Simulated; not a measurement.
# AlP (P1) in the unnamed code: further runs

Runs on AlP. Level: LDA. Tasks: relaxation of cell and atoms, single point.

Everything below comes from runs of the unnamed code. Logs are shortened: lines on timing, memory, paths and dates and some standing lists are left out, and cuts for length are marked.

## 1. The cell of the first run

The typed cell holds 2 atoms: a = 3.843 Å, b = 3.853 Å, c = 3.854 Å, α = 59.74°, β = 60.39°, γ = 60.31°.

## 2. Relaxation of cell and atoms, LDA (cell strained at random at fixed volume)

The input, input.yaml:

```yaml
crystal:
  lattice:
    - [-0.010814, 2.716005, 2.719269]
    - [2.738404, -0.002725, 2.71118]
    - [2.740341, 2.709852, -0.004661]
  atoms:
    - { symbol: P, position: [0.75, 0.75, 0.75] }
    - { symbol: Al, position: [0.0, 0.0, 0.0] }
kpoints:
  mp_grid: { grid: [8, 8, 8] }
scf:
  occupations: { method: tetrahedron }
hamiltonian:
  xc: lda
  pseudopotentials: { kind: all_electron, lapw: { basis_error: 0.001 } }
output:
  forces: true
  stress: true
relax:
  f_tol: 0.02
  max_steps: 60
  cell: {}
```

Potentials or basis: all-electron LAPW, scalar-relativistic.

Run with:

```
$ dft run input.yaml --threads 1 --pin off --max-ram 3072MiB --backend cpu --events-out ev --progress --plain --runs-dir out
```

Output:

```text
Warning: relax: with tetrahedron occupations the Hellmann–Feynman forces and the energy need not agree along the walk (scf.occupations.method in the input reference, under Limitations); prefer a smearing scheme for the relaxation and re-run the relaxed geometry with tetrahedron occupations for the final energies/DOS
Warning: output.forces, output.stress, relax.cell or npt_langevin: where a Kohn–Sham band that disperses or a degenerate level is filled in part under the method tetrahedron, the forces or the stress that this run publishes need not agree with its energy (scf.occupations.method in the input reference, under Limitations); prefer a smearing scheme for the forces or the stress
Warning: RAYON_NUM_THREADS=1 ignored (pool sized by the plan → 1); use --threads N
The last accepted step is kept in <dir> (removed where the run ends without a failure and the disk answers)
LAPW: plane waves up to 7.943 Å⁻¹, error target 1.0e-3 eV per atom; small_component_spin mean_spin; Al in spheres of 1.171 Å, 11 of its electrons in bands, Dirac shells []; P in spheres of 1.114 Å, 13 of its electrons in bands, Dirac shells [] (how accurate: hamiltonian.pseudopotentials.lapw.basis_error, Limitations)
Engine: dft, x86_64-unknown-linux-gnu
Pseudopotentials: kind: all_electron
Pseudopotential: P, LAPW, valence charge 13, lapw/all_electron/scalar/gaussian/P, Koelling and Harmon's equation, gaussian nucleus
Pseudopotential: Al, LAPW, valence charge 11, lapw/all_electron/scalar/gaussian/Al, Koelling and Harmon's equation, gaussian nucleus
Functional definition: SPW92
  exchange = slater_x
  correlation = pw_c
davidson cushion auto → on  (no smearing: the cushion is to keep the highest requested band from converging to the state above it; pin scf.eigensolver.cushion to override)
Crystal: 2 atoms, lattice volume = 40.492 Å³
Basis set: ecut = 240.38323158955504 eV, 331 PW (Γ), exchange–correlation at level 2
Bands: 16, of which v1, the nominal top of the filled ones, is band 12 counted from 1 (11 counted from 0)
Symmetry: 1 space group operations
Space group: P1 (ITA 1), of the structure as read, at distance tolerance 3.4e-5 Å
k-points: 260 of 512 (time reversal used)
Non-local potential: P, projectors of the file, none
Non-local potential: Al, projectors of the file, none
Initial density: superposition of atomic densities (chi_scale 0.1, normalization cell, long waves kept (reshape's long-wave potential 0.00 eV rms))
Initial wavefunctions: plane waves of lowest kinetic energy (no species holds an atomic orbital)
Functional: x = slater, c = lda
iter 1 solved again at ethr=5.25e-3 eV; its pass at ethr=1.00e-1 eV (dr2=1.26e0 eV) is discarded
SCF iter   1: F=—  HF=-15863.917811 eV  |F-HF|=—  |Δ(HF+E_count)|=         —  Δρ=4.60e-2  dr2=1.26e0  ethr=5.25e-3  ⟨swp⟩=2.0  Hψ=29841  notcnv=0
preconditioner: auto → none  [insulator: Δε(μ)=2.179 eV  Ē_g=10.241 eV  n_scr=14 (ndim 8)  ℏωp=16.5 eV  f_vac=0.000  ε∞_Penn≈3.6]
iter 2 solved again at ethr=2.99e-4 eV; its pass at ethr=5.25e-3 eV (dr2=7.19e-2 eV) is discarded
SCF iter   2: F=—  HF=-15863.530147 eV  |F-HF|=—  |Δ(HF+E_count)|=   3.88e-1  Δρ=1.56e-2  dr2=7.16e-2  ethr=2.99e-4  ⟨swp⟩=2.0  Hψ=21874  notcnv=0
SCF iter   3: F=—  HF=-15863.507912 eV  |F-HF|=—  |Δ(HF+E_count)|=         —  Δρ=6.43e-3  dr2=1.31e-2  ethr=2.98e-4  ⟨swp⟩=2.0  Hψ=11700  notcnv=0
the basis was enlarged: its passes take 56.3 KiB over the memory plan, 1 of 1 planned eigensolver slots
SCF iter   4: F=—  HF=-15863.504840 eV  |F-HF|=—  |Δ(HF+E_count)|=   3.07e-3  Δρ=4.31e-4  dr2=4.11e-5  ethr=5.46e-5  ⟨swp⟩=2.0  Hψ=11710  notcnv=0
SCF iter   5: F=—  HF=-15863.504835 eV  |F-HF|=—  |Δ(HF+E_count)|=   4.63e-6  Δρ=5.60e-5  dr2=8.94e-7  ethr=1.71e-7  ⟨swp⟩=3.4  Hψ=13602  notcnv=0
SCF iter   6: F=-15863.504835 eV  HF=-15863.504835 eV  |F-HF|=8.75e-9  |Δ(HF+E_count)|=   3.33e-7  Δρ=1.10e-5  dr2=2.84e-8  ethr=3.73e-9  ⟨swp⟩=3.0  Hψ=12805  notcnv=0
SCF 1 converged in 6 iterations: F = -15863.504835 eV  dr2 = 2.84e-8
relax step   1: F+E_penalty+E_count = -15863.50483481 eV  Δ(F+E_penalty+E_count) = +0.000e0 eV  max|allowed force component| = 3.825e-2 eV/Å  Δτ_max = 0.0000 Å  P = -0.858 GPa  Ω = 40.492 Å³  (6 SCF iters, accepted)
Crystal: 2 atoms, lattice volume = 40.205 Å³
Basis set: ecut = 241.5272704388386 eV, 331 PW (Γ), exchange–correlation at level 2
Initial density: handed on by an earlier stage of this run
Initial wavefunctions: those handed on with the density
iter 1 solved again at ethr=6.75e-7 eV; its pass at ethr=1.00e-1 eV (dr2=1.62e-4 eV) is discarded
SCF iter   1: F=—  HF=-15863.506819 eV  |F-HF|=—  |Δ(HF+E_count)|=         —  Δρ=6.01e-4  dr2=2.06e-4  ethr=6.75e-7  ⟨swp⟩=4.2  Hψ=25415  notcnv=0
preconditioner: auto → none  [insulator: Δε(μ)=1.417 eV  Ē_g=9.946 eV  n_scr=14 (ndim 8)  ℏωp=16.6 eV  f_vac=0.019  ε∞_Penn≈3.8]
SCF iter   2: F=—  HF=-15863.506752 eV  |F-HF|=—  |Δ(HF+E_count)|=   6.72e-5  Δρ=2.21e-4  dr2=2.09e-5  ethr=6.75e-7  ⟨swp⟩=3.0  Hψ=12902  notcnv=0
iter 3 solved again at ethr=3.04e-9 eV; its pass at ethr=8.70e-8 eV (dr2=7.30e-7 eV) is discarded
SCF iter   3: F=—  HF=-15863.506749 eV  |F-HF|=—  |Δ(HF+E_count)|=   2.76e-6  Δρ=5.33e-5  dr2=7.27e-7  ethr=3.04e-9  ⟨swp⟩=2.5  Hψ=21809  notcnv=0
SCF iter   4: F=-15863.506749 eV  HF=-15863.506749 eV  |F-HF|=4.52e-9  |Δ(HF+E_count)|=   1.61e-7  Δρ=1.05e-5  dr2=2.67e-8  ethr=3.03e-9  ⟨swp⟩=2.1  Hψ=11726  notcnv=0
SCF 2 converged in 4 iterations: F = -15863.506749 eV  dr2 = 2.67e-8
relax step   2: F+E_penalty+E_count = -15863.50674903 eV  Δ(F+E_penalty+E_count) = -1.914e-3 eV  max|allowed force component| = 2.412e-2 eV/Å  Δτ_max = 0.0012 Å  P = -0.234 GPa  Ω = 40.205 Å³  (4 SCF iters, accepted)
Crystal: 2 atoms, lattice volume = 40.093 Å³
Basis set: ecut = 241.97348484021046 eV, 331 PW (Γ), exchange–correlation at level 2
iter 1 solved again at ethr=5.26e-8 eV; its pass at ethr=1.00e-1 eV (dr2=1.26e-5 eV) is discarded
SCF iter   1: F=—  HF=-15863.506897 eV  |F-HF|=—  |Δ(HF+E_count)|=         —  Δρ=2.27e-4  dr2=2.80e-5  ethr=5.26e-8  ⟨swp⟩=5.0  Hψ=25357  notcnv=0
preconditioner: auto → none  [insulator: Δε(μ)=1.416 eV  Ē_g=9.959 eV  n_scr=14 (ndim 8)  ℏωp=16.6 eV  f_vac=0.019  ε∞_Penn≈3.8]
SCF iter   2: F=—  HF=-15863.506887 eV  |F-HF|=—  |Δ(HF+E_count)|=   1.02e-5  Δρ=7.55e-5  dr2=1.95e-6  ethr=5.26e-8  ⟨swp⟩=3.0  Hψ=13675  notcnv=0
iter 3 solved again at ethr=5.20e-10 eV; its pass at ethr=8.12e-9 eV (dr2=1.25e-7 eV) is discarded
SCF iter   3: F=—  HF=-15863.506886 eV  |F-HF|=—  |Δ(HF+E_count)|=   3.24e-7  Δρ=2.13e-5  dr2=1.24e-7  ethr=5.20e-10  ⟨swp⟩=2.3  Hψ=21221  notcnv=0  defer=2
SCF iter   4: F=-15863.506886 eV  HF=-15863.506886 eV  |F-HF|=3.91e-10  |Δ(HF+E_count)|=   1.05e-8  Δρ=2.93e-6  dr2=1.99e-9  ethr=5.17e-10  ⟨swp⟩=2.0  Hψ=11700  notcnv=0
SCF 3 converged in 4 iterations: F = -15863.506886 eV  dr2 = 1.99e-9
relax step   3: F+E_penalty+E_count = -15863.50688648 eV  Δ(F+E_penalty+E_count) = -1.374e-4 eV  max|allowed force component| = 9.562e-4 eV/Å  Δτ_max = 0.0013 Å  P = +0.013 GPa  Ω = 40.093 Å³  (4 SCF iters, accepted)
iter 1 solved again at ethr=1.26e-11 eV; its pass at ethr=1.00e-1 eV (dr2=3.03e-9 eV) is discarded
SCF iter   1: F=—  HF=-15863.506885 eV  |F-HF|=—  |Δ(HF+E_count)|=         —  Δρ=3.03e-6  dr2=2.02e-9  ethr=1.26e-11  ⟨swp⟩=5.7  Hψ=34663  notcnv=0  reapply=240
preconditioner: auto → none  [insulator: Δε(μ)=1.417 eV  Ē_g=9.959 eV  n_scr=14 (ndim 8)  ℏωp=16.6 eV  f_vac=0.021  ε∞_Penn≈3.8]
SCF iter   2: F=-15863.506885 eV  HF=-15863.506885 eV  |F-HF|=4.46e-10  |Δ(HF+E_count)|=   1.47e-9  Δρ=1.49e-6  dr2=4.54e-10  ethr=8.41e-12  ⟨swp⟩=2.1  Hψ=11728  notcnv=0
SCF 4 converged in 2 iterations: F = -15863.506885 eV  dr2 = 4.54e-10
relax step   4: F+E_penalty+E_count = -15863.50688502 eV  Δ(F+E_penalty+E_count) = +1.457e-6 eV  max|allowed force component| = 9.660e-4 eV/Å  Δτ_max = 0.0000 Å  P = +0.013 GPa  Ω = 40.093 Å³  stress off target by 3.34e-2 GPa  SCF on the basis re-selected at this cell (its energy is not comparable with the rows above)  (2 SCF iters)
basis re-selected at this cell: Δ(F+E_penalty+E_count) = +1.457e-6 eV, ΔP = -0.000 GPa vs the last step (what re-selecting the basis moved, after the strain that the cell walked since its last selection, with what the two solves' SCF thresholds leave and, on support functions, any second-order correction that the steps lacked; it is no measure of the basis error at this ecutwfc). This SCF's stress stands 3.34e-2 GPa from its target on what of the cell is left free (relax.cell.stress_tol is 5.00e-2 GPa) and its largest allowed force component is 9.66e-4 eV/Å (relax.f_tol is 2.00e-2 eV/Å): within both
SCF converged after 2 iterations
Stability not checked: this state was not tested for a lower state beside it, because cold or Methfessel-Paxton smearing, or corrected tetrahedra, fill the levels in a way that the test cannot read (fill_not_monotonic; see scf.lower_state_search)
Free energy (F): -15863.506885 eV
Harris-Foulkes:  -15863.506885 eV  (|F-HF|=4.46e-10)
Internal energy: -15863.506885 eV  (E = F + TS)
E sigma→0 (E₀):  -15863.506885 eV
Fermi energy:    6.277305 eV
--- Per-component energies (eV) ---
  E_band       = -1506.166578
  E_kinetic    = 15895.047963
  E_xc         = -1083.043192
  E_electrostatic = -30675.511656  (all electrons and nuclei)
  E_smearing   = -0.000000  (= −TS)
  E_closure    = 0.000000  (closes the sum)
  E_atoms      = -15852.106493  (free atoms, spherical and without spin; not in F)
  Σ components = -15863.506885   (vs F -15863.506885, Δ=0.00e0)
  Basis errors (estimates in eV, not in F): energy 4.5e-4 per atom: plane waves 4.3e-4 (2.6e-4 summed), levels above the bands 0.0e0, relativity 3.2e-9, radial functions 2.7e-5, core shells 1.1e-13; eigenvalues (radial functions only) 5.6e-7; not estimated: angular momenta, meshes, grids; target (lapw.basis_error) 1.0e-3; muffin-tin radii Al 1.167 Å, P 1.110 Å
--- Forces (eV/Å), atoms counted from 1 ---
  atom   1  P      0.00005944    -0.00096648    -0.00062797
  atom   2  Al    -0.00005915     0.00096560     0.00062744
  max |Σ_I F_I| component: 8.86e-7 eV/Å
--- Stress (GPa, compression-positive) ---
        0.017147       0.011565       0.016796
        0.011565       0.010392      -0.003759
        0.016796      -0.003759       0.011482
  P = ⅓ Tr σ = 0.0130 GPa (0.130 kbar)
--- Band table (eV; the first three rows and the last of 260) ---
  k-point 0: bands = ["-159.5681", "-110.9010", "-110.9009", "-110.9009", "-95.3306", "-57.5299", "-57.5299", "-57.5299", "-5.3227", "6.2755", "6.2765", "6.2773", "9.5023", "10.7652", "10.7676", "10.7689"]
  k-point 1: bands = ["-159.5681", "-110.9010", "-110.9009", "-110.9009", "-95.3306", "-57.5300", "-57.5299", "-57.5299", "-5.1464", "5.0229", "6.1236", "6.1251", "9.9126", "11.0534", "11.0564", "11.3035"]
  k-point 2: bands = ["-159.5681", "-110.9010", "-110.9009", "-110.9009", "-95.3306", "-57.5301", "-57.5299", "-57.5299", "-4.6493", "3.0377", "5.8236", "5.8250", "9.5117", "11.3575", "11.3602", "13.1445"]
  k-point 259: bands = ["-159.5681", "-110.9010", "-110.9009", "-110.9009", "-95.3306", "-57.5303", "-57.5300", "-57.5300", "-3.5903", "0.6302", "5.4987", "5.4990", "8.9896", "11.0109", "11.0116", "14.3902"]
--- Relaxed structure (3 steps of the walk, 3 accepted, 1 SCFs on fresh bases) ---
  F+E_penalty+E_count = -15863.50688502 eV   max|allowed force component| = 9.660e-4 eV/Å   (the final SCF, on the basis selected at the relaxed cell)
  cell:  # Å, volume = 40.0934 Å³
    - [-0.0005048730918410446, 2.7167179173210205, 2.7166719536423902]
    - [2.7160570897977188, -0.00013182138795793776, 2.7162926997568677]
    - [2.7161476235533097, 2.716428825015199, -0.0002222292849266526]
  atoms:
    - { symbol: P, position: [0.7499815182785228, 0.7500060233577184, 0.7500018144052326] }
    - { symbol: Al, position: [1.8481721477443653e-5, -6.0233577187374234e-6, -1.8144052326660833e-6] }
```

It took 1.9 min on 1 thread of Intel Xeon at 2.70GHz, shared host; peak memory 0.56 GiB.

What came out:

```
Free energy                            : -15863.5069 eV
Relaxed volume                         : 20.05 Å³/atom
Relaxed cell                           : a = 3.842 Å, b = 3.841 Å, c = 3.841 Å, α = 60.01°, β = 60.01°, γ = 60.01°
Space group after relaxing (to 0.05 Å) : F-43m (No. 216)
Energy gained by relaxing              : 1.0 meV/atom
Ionic steps                            : 4
Pressure after relaxing                : 0.0 GPa
Band gap on the k mesh                 : 1.42 eV, indirect (least direct gap 3.22 eV)
```

Step by step:
| step | energy change (eV) | largest force (eV/Å) | volume (Å³) |
| --- | --- | --- | --- |
| 1 | 0.0000 | 0.0475 | 40.49 |
| 2 | -0.0019 | 0.0299 | 40.20 |
| 3 | -0.0021 | 0.0011 | 40.09 |
| 4 | -0.0021 | 0.0012 | 40.09 |

Final structure:
```yaml
crystal:
  lattice:
    - [-0.00050, 2.71672, 2.71667]
    - [2.71606, -0.00013, 2.71629]
    - [2.71615, 2.71643, -0.00022]
  atoms:
    - { symbol: P, position: [0.74998, 0.75001, 0.75000] }
    - { symbol: Al, position: [0.00002, 0.99999, 0.00000] }
```

Caveat: with tetrahedron occupations forces and stress needn't match the slope of the energy. LDA usually gives volumes a few per cent too small.

## 3. Single point, LDA (the cell as VASP's run set it)

The input, input.yaml:

```yaml
crystal:
  lattice:
    - [0.0, 2.7255, 2.7255]
    - [2.7255, 0.0, 2.7255]
    - [2.7255, 2.7255, 0.0]
  atoms:
    - { symbol: P, position: [0.25, 0.25, 0.25] }
    - { symbol: Al, position: [0.0, 0.0, 0.0] }
kpoints:
  mp_grid: { grid: [8, 8, 8] }
scf:
  occupations: { method: gaussian, width: 0.02 }
hamiltonian:
  xc: lda
  pseudopotentials: { kind: all_electron, lapw: { basis_error: 0.001 } }
output:
  forces: true
  stress: true
  eigenvalues: true
```

Potentials or basis: all-electron LAPW, scalar-relativistic.

Run with:

```
$ dft run input.yaml --threads 1 --pin off --max-ram 3072MiB --backend cpu --events-out ev --progress --plain --runs-dir out
```

Output:

```text
Warning: RAYON_NUM_THREADS=1 ignored (pool sized by the plan → 1); use --threads N
LAPW: plane waves up to 7.581 Å⁻¹, error target 1.0e-3 eV per atom; small_component_spin mean_spin; Al in spheres of 1.211 Å, 11 of its electrons in bands, Dirac shells []; P in spheres of 1.150 Å, 13 of its electrons in bands, Dirac shells [] (how accurate: hamiltonian.pseudopotentials.lapw.basis_error, Limitations)
[... 7 set-up lines as earlier in the session ...]
Crystal: 2 atoms, lattice volume = 40.492 Å³
Basis set: ecut = 218.97268971322973 eV, 307 PW (Γ), exchange–correlation at level 2
Bands: 16, of which v1, the nominal top of the filled ones, is band 12 counted from 1 (11 counted from 0)
Symmetry: 24 space group operations
Space group: F-43m (ITA 216), of the structure as read, at distance tolerance 3.4e-5 Å
k-points: 29 of 512 (time reversal used)
[... 5 set-up lines as earlier in the session ...]
iter 1 solved again at ethr=5.17e-3 eV; its pass at ethr=1.00e-1 eV (dr2=1.24e0 eV) is discarded
SCF iter   1: F=—  HF=-15863.918684 eV  |F-HF|=—  |Δ(HF+E_count)|=         —  Δρ=4.55e-2  dr2=1.24e0  ethr=5.17e-3  ⟨swp⟩=2.0  Hψ=3375  notcnv=0
preconditioner: auto → none  [insulator: Δε(μ)=2.218 eV  Ē_g=10.241 eV  σ=0.020 eV  W_gap=1.00  n_scr=14 (ndim 8)  ℏωp=16.5 eV  f_vac=0.000  D(μ)=0.00/eV (n_scr^D=0)  ε∞_Penn≈3.6]
iter 2 solved again at ethr=2.91e-4 eV; its pass at ethr=5.17e-3 eV (dr2=6.98e-2 eV) is discarded
SCF iter   2: F=—  HF=-15863.531155 eV  |F-HF|=—  |Δ(HF+E_count)|=   3.88e-1  Δρ=1.51e-2  dr2=6.96e-2  ethr=2.91e-4  ⟨swp⟩=2.0  Hψ=2414  notcnv=0
SCF iter   3: F=—  HF=-15863.508903 eV  |F-HF|=—  |Δ(HF+E_count)|=         —  Δρ=6.22e-3  dr2=1.28e-2  ethr=2.90e-4  ⟨swp⟩=2.0  Hψ=1305  notcnv=0
the basis was enlarged: its passes take 55.2 KiB over the memory plan, 1 of 1 planned eigensolver slots
SCF iter   4: F=—  HF=-15863.505854 eV  |F-HF|=—  |Δ(HF+E_count)|=   3.05e-3  Δρ=4.14e-4  dr2=3.68e-5  ethr=5.33e-5  ⟨swp⟩=2.0  Hψ=1305  notcnv=0
SCF iter   5: F=—  HF=-15863.505849 eV  |F-HF|=—  |Δ(HF+E_count)|=   4.91e-6  Δρ=5.22e-5  dr2=7.32e-7  ethr=1.53e-7  ⟨swp⟩=3.0  Hψ=1268  notcnv=0
SCF iter   6: F=-15863.505849 eV  HF=-15863.505849 eV  |F-HF|=1.01e-8  |Δ(HF+E_count)|=   2.85e-7  Δρ=1.03e-5  dr2=2.39e-8  ethr=3.05e-9  ⟨swp⟩=2.1  Hψ=1193  notcnv=0
SCF 1 converged in 6 iterations: F = -15863.505849 eV  dr2 = 2.39e-8
SCF converged after 6 iterations
Free energy (F): -15863.505849 eV
Harris-Foulkes:  -15863.505849 eV  (|F-HF|=1.01e-8)
Internal energy: -15863.505849 eV  (E = F + TS)
E sigma→0 (E₀):  -15863.505849 eV
Fermi energy:    6.886909 eV
--- Per-component energies (eV) ---
  E_band       = -1508.866187
  E_kinetic    = 15894.394602
  E_xc         = -1082.873429
  E_electrostatic = -30675.027022  (all electrons and nuclei)
  E_smearing   = -0.000000  (= −TS)
  E_closure    = 0.000000  (closes the sum)
  E_atoms      = -15852.106493  (free atoms, spherical and without spin; not in F)
  Σ components = -15863.505849   (vs F -15863.505849, Δ=0.00e0)
  Basis errors (estimates in eV, not in F): energy 4.6e-4 per atom: plane waves 4.3e-4 (2.6e-4 summed), levels above the bands 0.0e0, relativity 2.1e-9, radial functions 3.9e-5, core shells 1.1e-13; eigenvalues (radial functions only) 1.3e-6; not estimated: angular momenta, meshes, grids; target (lapw.basis_error) 1.0e-3; muffin-tin radii Al 1.211 Å, P 1.150 Å
--- Forces (eV/Å), atoms counted from 1 ---
  atom   1  P     -0.00000000    -0.00000000    -0.00000000
  atom   2  Al     0.00000000    -0.00000000    -0.00000000
  max |Σ_I F_I| component: 2.31e-17 eV/Å
--- Stress (GPa, compression-positive) ---
       -0.857716      -0.000000      -0.000000
       -0.000000      -0.857716       0.000000
       -0.000000       0.000000      -0.857716
  P = ⅓ Tr σ = -0.8577 GPa (-8.577 kbar)
--- Band table (eV; the first three rows and the last of 29) ---
  k-point 0: bands = ["-159.6898", "-111.0235", "-111.0235", "-111.0235", "-95.4612", "-57.6608", "-57.6608", "-57.6608", "-5.3735", "6.1684", "6.1684", "6.1684", "9.3098", "10.6457", "10.6457", "10.6457"]
  k-point 1: bands = ["-159.6898", "-111.0235", "-111.0235", "-111.0235", "-95.4612", "-57.6609", "-57.6608", "-57.6608", "-5.1993", "4.9177", "6.0178", "6.0178", "9.7466", "10.9307", "10.9307", "11.1540"]
  k-point 2: bands = ["-159.6898", "-111.0235", "-111.0235", "-111.0235", "-95.4612", "-57.6610", "-57.6608", "-57.6608", "-4.7081", "2.9474", "5.7201", "5.7201", "9.3635", "11.2364", "11.2364", "12.9723"]
  k-point 28: bands = ["-159.6898", "-111.0235", "-111.0235", "-111.0235", "-95.4612", "-57.6611", "-57.6611", "-57.6610", "-2.9404", "1.1945", "2.9382", "3.2998", "10.3922", "12.0293", "12.1850", "12.4371"]
```

It took 6.6 s on 1 thread of Intel Xeon at 2.70GHz, shared host; peak memory 0.25 GiB.

What came out:

- Free energy: -15863.5058 eV
- Pressure: -0.9 GPa
- Band gap on the k mesh: 1.44 eV, indirect (least direct gap 3.14 eV)
